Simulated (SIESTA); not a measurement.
Crystal: TiPbO3.

```
Pb Ti O
1.0
     3.87955    0.00000    0.00000
     0.00000    3.87955    0.00000
     0.00000    0.00000    4.28589
Pb Ti O
1 1 3
Direct
  0.00000 0.00000 0.12359
  0.50000 0.50000 0.58251
  0.50000 0.50000 0.99578
  0.50000 0.00000 0.49416
  0.00000 0.50000 0.49416
```

The cell is a database's computed one.

| Property | Result |
| --- | --- |
| Program | SIESTA 5.4.2 |
| Task | single point |
| Functional | PBE |
| Potentials or basis | PseudoDojo 0.4 standard (PBE files) |
| Basis | DZP (energy shift 0.002 Ry) |
| Grid cutoff | 800 Ry |
| Energy shift | 0.002 Ry |
| k mesh | 7 × 7 × 6 |
| Occupations | fermi-dirac, width 0.05 eV |
| Spin | no spin polarisation |

On this cell: pressure 5.0 GPa; largest force 0.433 eV/Å; band gap on the k mesh 1.80 eV, indirect (least direct gap 2.30 eV).

The same run follows on a disturbed copy (atoms moved at random, drawn with an rms of 0.05 Å):

```
Pb Ti O
1.0
     3.87955    0.00000    0.00000
     0.00000    3.87955    0.00000
     0.00000    0.00000    4.28589
Pb Ti O
1 1 3
Direct
  0.00153 0.99649 0.11786
  0.49936 0.50754 0.56637
  0.51828 0.49641 0.00701
  0.50552 0.00623 0.49219
  0.99524 0.50552 0.49461
```

Question: What does the disturbed cell give?

Answer: The energy moves by +23.8 meV/atom; pressure 2.3 GPa; largest force 1.646 eV/Å; band gap on the k mesh 1.46 eV, indirect (least direct gap 2.13 eV).

Forces on the atoms (eV/Å):
```
Pb  -0.047  0.153 -0.739
Ti   0.085 -0.163  1.635
O   -0.354  0.182 -1.282
O   -0.187 -0.145  0.209
O    0.501 -0.026  0.172
```

Stress tensor (GPa, compression positive):
```
 5.11  0.03 -0.36
 0.03  4.94 -0.28
-0.36 -0.28 -3.19
```

Caveats: semicore shells carry a single zeta, which can move pressures by several GPa and volumes by a few percent; spin-orbit coupling is left out, which as a rule narrows the gap of such compounds by several tenths of an eV; an odd mesh through Γ misses points on the zone boundary, where band edges often lie; the basis of atomic orbitals isn't converged, which shifts pressures, moduli and gaps.

Cost: of two timed runs behind this (PBE single point; inputs of 5 atoms), the shorter took 3 min of wall time and the longer 3.2 min, on one thread of Arm Neoverse V1. Launch command of the longer: `siesta TiPbO3.fdf > TiPbO3.out 2>&1`. The hosts were shared, so the times are rough.
